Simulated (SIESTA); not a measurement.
**Ba2Cd in SIESTA: the effect of functional**

Ba2Cd, a slab with vacuum:

```
Ba Cd
1.0
     4.27200    0.00000    0.00000
     0.00000    4.27200    0.00000
     0.00000    0.00000   26.55200
Ba Cd
4 2
Direct
  0.00000 0.00000 0.28246
  0.00000 0.00000 0.43130
  0.50000 0.50000 0.56870
  0.50000 0.50000 0.71754
  0.50000 0.50000 0.35688
  0.00000 0.00000 0.64312
```

Alike in all runs:

| Item | Value |
| --- | --- |
| Program | SIESTA 5.4.2 |
| Task | single point |
| Basis | DZP (energy shift 0.003 Ry; two zetas on semicore shells; d shell added on Ba) |
| Grid cutoff | 800 Ry |
| Energy shift | 0.003 Ry |
| k mesh | 6 × 6 × 1 |
| Occupations | fermi-dirac, width 0.05 eV |
| Spin | no spin polarisation |

| functional | potentials or basis | largest force (eV/Å) | work function (eV) |
| --- | --- | --- | --- |
| LDA | PseudoDojo 0.4 standard (LDA files) | 0.31 | 2.05 |
| PBEsol | PseudoDojo 0.4 standard (PBEsol files) | 0.15 | 1.90 |
| AM05 | PseudoDojo 0.4 standard (PBEsol files) | 0.14 | 1.80 |
| WC | PseudoDojo 0.4 standard (PBEsol files) | 0.16 | 1.87 |
| PW91 | PseudoDojo 0.4 standard (PBE files) | 0.18 | 1.84 |
| revPBE | PseudoDojo 0.4 standard (PBE files) | 0.27 | 1.73 |
| RPBE | PseudoDojo 0.4 standard (PBE files) | 0.30 | 1.70 |
| BLYP | PseudoDojo 0.4 standard (PBE files) | ? | ? |

Task: What does the run with functional BLYP give?

Result: Largest force 0.23 eV/Å; work function 1.53 eV.

Caveats: the potentials were made for another functional, which shifts forces and pressure (some runs).

Runs at the PBE level aren't shown here.

Time and hardware: 8 timed runs behind this (inputs of 6 atoms) took 2.2 to 2.8 min of wall time each (median 2.6 min), on one thread of Arm Neoverse V2. Of these: LDA single point, 2.2 min; WC single point, 2.5 min; PBEsol single point, 2.6 min; revPBE single point, 2.6 min; RPBE single point, 2.8 min; AM05 single point, 2.8 min. Launch command of the longest: `siesta < Ba2Cd.fdf > Ba2Cd.out 2>&1`. Each time covers all that its run computed. The hosts were shared with other jobs, which can slow a run.
